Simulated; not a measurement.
The cell comes from COD entry 1523562, which wasn't checked; take it as a given geometry.

LuPd₃: DFT, PBE, all-electron PAW with datasets made for the crystal, scalar-relativistic.

```yaml
crystal:
  lattice:
    - [4.029, 0.0, 0.0]
    - [0.0, 4.029, 0.0]
    - [0.0, 0.0, 4.029]
  atoms:
    - { symbol: Lu, position: [0.0, 0.0, 0.0] }
    - { symbol: Pd, position: [0.0, 0.5, 0.5] }
    - { symbol: Pd, position: [0.5, 0.0, 0.5] }
    - { symbol: Pd, position: [0.5, 0.5, 0.0] }
kpoints:
  mp_grid: { grid: [9, 9, 9] }
  band_path:
    path:
      - [0.0, 0.0, 0.0]
      - [0.0, 0.5, 0.0]
      - [0.5, 0.5, 0.0]
      - [0.0, 0.0, 0.0]
      - [0.5, 0.5, 0.5]
      - [0.0, 0.5, 0.0]
      - [0.5, 0.5, 0.5]
      - [0.5, 0.5, 0.0]
    npoints: 8
scf:
  occupations: { method: fermi_dirac, width: 0.05 }
hamiltonian:
  xc: pbe
  pseudopotentials: { kind: all_electron, datasets: crystal }
output:
  forces: true
  stress: true
  eigenvalues: true
  efg: { contact_densities: true }
```

Output:

```
hamiltonian.pseudopotentials.datasets: crystal makes datasets for this crystal and solves the spheres of its atoms anew in each pass: cutoff 340.0 eV, the density's 1360.0 eV; for an error of 0.50 meV an atom under PBE, 2.0 meV for the cell; an energy difference from a run of another recipe may be off by several times the error for the cell, under r2SCAN by more, where some 0.1 meV an atom stays at smaller errors; Pd in spheres of 1.376 Å, 18 of its electrons in bands; Lu in spheres of 1.376 Å, 25 of its electrons in bands
Pd, Lu: output.efg is read without spin–orbit coupling, which moves field gradients at and beside such atoms by some per cent and up to a factor of two; PAW files take it under magnetization.noncollinear and magnetization.spin_orbit
Engine: dft
Pseudopotentials: kind: all_electron
Pseudopotential: Lu, paw, valence charge 25, recommended cutoff 340 eV (normal), Koelling and Harmon's equation, gaussian nucleus
Pseudopotential: Pd, paw, valence charge 18, recommended cutoff 340 eV (normal), Koelling and Harmon's equation, gaussian nucleus
Functional definition: PBE
  parameter kappa = 0.804
  parameter beta = 0.06672455060314922
  exchange = pbe_x(kappa = kappa, mu = beta*pi^2/3)
  correlation = pbe_c(beta = beta)
Crystal: 4 atoms, lattice volume = 65.402 Å³
Basis set: ecut = 340 eV, 925 PW (Γ), exchange–correlation on 50×50×50 points (8 copies of the dense FFT grid, shifted against one another)
Bands: 48, of which v1, the nominal top of the filled ones, is band 40 counted from 1 (39 counted from 0)
Symmetry: 48 space group operations
Space group: Pm-3m (ITA 221), of the structure as read, at distance tolerance 4.0e-5 Å
k-points: 35 of 729
Non-local potential: Lu, projectors of the file, l = 0: 2, l = 1: 2, l = 2: 1, l = 3: 2
Non-local potential: Pd, projectors of the file, l = 0: 2, l = 1: 2, l = 2: 2
PAW form: soft (Blöchl's): semilocal exchange-correlation on the pseudo side does not see the compensation charge
PAW one-centre angular grid: Lu, 590 points (default); XC on its mesh's 1827 points in the sphere
PAW one-centre angular grid: Pd, 590 points (default); XC on its mesh's 1877 points in the sphere
Initial density: superposition of atomic densities (neutral atoms: chi_scale 0, normalization atom)
Initial wavefunctions: pseudopotential atomic-orbital guess
Functional: x = pbe(κ = 0.804, μ = 0.2195149727645171), c = pbe(β = 0.06672455060314922)
iter 1 solved again at ethr=6.64e-3 eV; its pass at ethr=1.00e-1 eV (dr2=5.25e0 eV) is discarded
SCF iter   1: F=—  HF=-808167.619359 eV  |F-HF|=—  |Δ(HF+E_count)|=         —  Δρ=8.98e-2  dr2=5.58e0  ethr=6.64e-3  ⟨swp⟩=2.1  Hψ=7818  notcnv=0
preconditioner: auto → Kerker (q_TF=auto, 2.816 Å⁻¹)  [metal: Δε(μ)=0.031 eV  Ē_g=10.413 eV  σ=0.050 eV  W_gap=0.15  n_scr=26 (ndim 8)  ℏωp=33.4 eV  f_vac=0.000  D(μ)=3.09/eV (n_scr^D=26)]
iter 2 solved again at ethr=3.24e-4 eV; its pass at ethr=6.64e-3 eV (dr2=2.56e-1 eV) is discarded
SCF iter   2: F=—  HF=-808166.660669 eV  |F-HF|=—  |Δ(HF+E_count)|=   9.59e-1  Δρ=1.88e-2  dr2=2.52e-1  ethr=3.24e-4  ⟨swp⟩=3.1  Hψ=6818  notcnv=0
SCF iter   3: F=—  HF=-808166.516628 eV  |F-HF|=—  |Δ(HF+E_count)|=   1.44e-1  Δρ=1.57e-2  dr2=1.65e-1  ethr=3.20e-4  ⟨swp⟩=3.0  Hψ=3431  notcnv=0
SCF iter   4: F=—  HF=-808166.532088 eV  |F-HF|=—  |Δ(HF+E_count)|=   1.55e-2  Δρ=1.04e-2  dr2=1.06e-1  ethr=2.09e-4  ⟨swp⟩=3.1  Hψ=4299  notcnv=0
SCF iter   5: F=—  HF=-808166.551971 eV  |F-HF|=—  |Δ(HF+E_count)|=   1.99e-2  Δρ=9.57e-3  dr2=8.32e-2  ethr=1.34e-4  ⟨swp⟩=2.8  Hψ=3417  notcnv=0
SCF iter   6: F=—  HF=-808166.541858 eV  |F-HF|=—  |Δ(HF+E_count)|=   1.01e-2  Δρ=1.41e-3  dr2=2.78e-3  ethr=1.05e-4  ⟨swp⟩=2.9  Hψ=3421  notcnv=0
SCF iter   7: F=—  HF=-808166.545039 eV  |F-HF|=—  |Δ(HF+E_count)|=   3.18e-3  Δρ=1.41e-3  dr2=1.15e-3  ethr=3.51e-6  ⟨swp⟩=3.0  Hψ=3601  notcnv=0
SCF iter   8: F=—  HF=-808166.545197 eV  |F-HF|=—  |Δ(HF+E_count)|=   1.58e-4  Δρ=6.53e-4  dr2=2.58e-4  ethr=1.45e-6  ⟨swp⟩=2.0  Hψ=3451  notcnv=0
SCF iter   9: F=—  HF=-808166.545110 eV  |F-HF|=—  |Δ(HF+E_count)|=   8.66e-5  Δρ=1.80e-4  dr2=1.72e-5  ethr=3.27e-7  ⟨swp⟩=3.0  Hψ=3669  notcnv=0
SCF iter  10: F=—  HF=-808166.545259 eV  |F-HF|=—  |Δ(HF+E_count)|=   1.49e-4  Δρ=5.12e-5  dr2=2.23e-6  ethr=2.18e-8  ⟨swp⟩=3.0  Hψ=3811  notcnv=0
SCF iter  11: F=—  HF=-808166.545259 eV  |F-HF|=—  |Δ(HF+E_count)|=   7.33e-9  Δρ=1.17e-5  dr2=1.28e-7  ethr=2.82e-9  ⟨swp⟩=3.0  Hψ=3245  notcnv=0
SCF iter  12: F=-808166.545259 eV  HF=-808166.545259 eV  |F-HF|=1.77e-8  |Δ(HF+E_count)|=   2.26e-8  Δρ=5.12e-6  dr2=1.97e-8  ethr=1.62e-10  ⟨swp⟩=3.0  Hψ=3251  notcnv=0
SCF 1 converged in 12 iterations: F = -808166.545262 eV  dr2 = 1.97e-8
  Residual-converged pass: ⟨swp⟩=3.1  Hψ=3505  notcnv=0  max |occ|·‖R‖ = 6.4e-6 eV (tolerance 6.7e-6 eV)  dr2=2.04e-8  dr2_onsite=1.36e-8  max |Δocc| = 1.1e-10
  greatest PAW one-centre occupation: 1.002 electrons in one spin orbital (limit 2), on the Pd atom at site 3 (counted from 0), in its partial waves of l = 0
NSCF: frozen V_eff on 57 k-points
SCF converged after 12 iterations
Free energy (F): -808166.545262 eV
Harris-Foulkes:  -808166.545262 eV  (|F-HF|=1.77e-8)
Internal energy: -808166.521726 eV  (E = F + TS)
E sigma→0 (E₀):  -808166.533494 eV
Entropy (-TS):   -0.023536 eV (-5.884 meV/atom)
Past the cutoff: the bands carry plane waves up to 1.75 times it, of which those up to 1.5 times it add -0.000371 eV an atom, each by itself; the spheres take 0.000155 eV an atom off the energy for waves past 1.75 times it
By the cutoff:   a pressure is off by up to 0.006 GPa (1.2 times the spheres' own share and the shells' term, over an atom's volume, and 0.004 GPa: a bound that held against runs at twice the plane waves)
Past the cutoffs: a stress includes 0.0052 GPa for waves and charges beyond them, in addition to the slope of what the spheres take
In the spheres:  the bands' charges fall short by 1.1e-6 e at most (sound up to 1e-3)
Fermi energy:    21.194375 eV
--- Per-component energies (eV) ---
  The terms above E_closure are by the made datasets' own strengths, without shells solved beside the bands.
--- Forces (eV/Å), atoms counted from 1 ---
  atom   1  Lu    -0.00000000     0.00000000    -0.00000000
  atom   2  Pd    -0.00000000     0.00000000     0.00000000
  atom   3  Pd     0.00000000     0.00000000    -0.00000000
  atom   4  Pd     0.00000000    -0.00000000     0.00000000
  max |Σ_I F_I| component: 1.91e-28 eV/Å
--- Stress (GPa, compression-positive) ---
        6.621486      -0.000000       0.000000
       -0.000000       6.621486       0.000000
        0.000000       0.000000       6.621486
  P = ⅓ Tr σ = 6.6215 GPa (66.215 kbar)
--- PAW observables at the nuclei: V_zz in 10²¹ V/m², potentials from the cell's mean, atoms counted from 1 ---
  atom   1  Lu V_zz =    -0.000000   η = 0.0000   by run symmetry: forbidden
            electrostatic potential = -13876.442787 V   contact ρ = 6961924.981658 e/Å³
  atom   2  Pd V_zz =    -7.759216   η = 0.0000   by run symmetry: allowed
            electrostatic potential = -7255.690553 V   contact ρ = 865673.424912 e/Å³
  atom   3  Pd V_zz =    -7.759216   η = 0.0000   by run symmetry: allowed
            electrostatic potential = -7255.690553 V   contact ρ = 865673.424920 e/Å³
  atom   4  Pd V_zz =    -7.759216   η = 0.0000   by run symmetry: allowed
            electrostatic potential = -7255.690553 V   contact ρ = 865673.424905 e/Å³
--- Band table (eV; the first three rows and the last of 35) ---
  k-point 0: bands = ["-62.7229", "-62.6886", "-62.6886", "-33.9672", "-28.5492", "-28.5492", "-28.5492", "-28.4692", "-28.4692", "-28.4692", "-28.3133", "-28.3133", "-28.3133", "-4.7104", "-4.7104", "-4.7104", "14.3908", "16.3803", "16.3803", "16.4863", "16.7957", "16.7957", "16.7957", "17.2699", "17.2699", "17.2699", "17.2818", "17.2818", "17.2818", "17.2852", "18.9607", "18.9607", "18.9607", "20.2722", "20.2722", "20.8348", "21.2803", "21.2803", "21.2803", "24.8392", "24.8392", "24.8392", "25.3422"]
  k-point 1: bands = ["-62.7220", "-62.6895", "-62.6886", "-33.9673", "-28.5462", "-28.5462", "-28.5443", "-28.4701", "-28.4701", "-28.4695", "-28.3182", "-28.3154", "-28.3154", "-4.7208", "-4.7116", "-4.7116", "14.5487", "16.4481", "16.4791", "16.5629", "16.8298", "16.8712", "16.8712", "17.2666", "17.2666", "17.2701", "17.2884", "17.2884", "17.2921", "17.2997", "18.8971", "19.0089", "19.0089", "20.1930", "20.2847", "20.7534", "21.0166", "21.0166", "21.2806", "23.7971", "24.8334", "24.8334", "25.2532"]
  k-point 2: bands = ["-62.7194", "-62.6921", "-62.6886", "-33.9677", "-28.5377", "-28.5377", "-28.5309", "-28.4730", "-28.4730", "-28.4701", "-28.3316", "-28.3211", "-28.3211", "-4.7470", "-4.7146", "-4.7146", "15.0034", "16.6134", "16.7532", "16.7715", "16.9140", "17.0659", "17.0659", "17.2586", "17.2586", "17.2754", "17.3308", "17.3364", "17.3364", "17.3559", "18.7190", "19.1275", "19.1275", "19.9754", "20.3028", "20.4088", "20.4088", "20.5291", "21.2812", "22.3183", "24.6184", "24.6184", "25.0186"]
  k-point 34: bands = ["-62.7006", "-62.6996", "-62.6996", "-33.9646", "-28.5675", "-28.5671", "-28.5671", "-28.5222", "-28.4047", "-28.4047", "-28.4039", "-28.2862", "-28.2862", "-4.7584", "-4.7559", "-4.7559", "16.4846", "16.5769", "16.6281", "16.6281", "17.2632", "17.2664", "17.2664", "17.2796", "17.2796", "17.2809", "17.2826", "18.3710", "18.3710", "18.4461", "18.9928", "19.1057", "19.1057", "19.3183", "19.3183", "20.7070", "20.7070", "20.9553", "21.6300", "22.5705", "22.9664", "22.9664", "24.2938"]
```

Spin polarisation is left out, and whether a magnetic state lies lower isn't shown here.

Time and hardware: the run behind this (4 atoms in its input) took 68 s (wall time) on one thread (processor not recorded). The program was a development build.
